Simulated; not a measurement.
Level of theory: DFT PBE, scalar-relativistic, plane waves, PAW. Settings: cutoff 420 eV, Γ-centred meshes no coarser than 0.19 Å⁻¹ for metals and 0.3 Å⁻¹ for insulators (2π included), Gaussian smearing.

Temperature and zero-point effects are left out. Larger cells and other orderings weren't all tried, so the list isn't exhaustive. The k mesh leaves about 4 meV/atom of noise in metals. Weakly bound directions are ill-defined at this level, which has no dispersion term (PtSe2 P-3m1). Spin–orbit coupling is left out. No run is spin-polarised.

7 distinct structures were compared, and only named types are asked about.

Q: Which is lower for PtSe2, the cubic Laves (C15) or the CaCl2 structure, and by how much?

A: The CaCl2 structure, by 1273 meV/atom. It takes 21.4 Å³/atom against 19.6.

Q: Which is lower for PtSe2, the CaCl2 or the cadmium iodide structure, and by how much?

A: The cadmium iodide structure, by 188 meV/atom. It takes 26.4 Å³/atom against 21.4.

Q: Which is lower for PtSe2, the cubic Laves (C15) or the cadmium iodide structure, and by how much?

A: The cadmium iodide structure, by 1460 meV/atom. It takes 26.4 Å³/atom against 19.6.

Timing: 10 of the runs behind this (PBE cell relaxation) needed 30 s to 3.5 min of wall time each (median 72 s), on 1 to 4 threads of various Arm Neoverse and Intel Xeon processors (where recorded). Some hosts were shared with other jobs. The program was a development build.
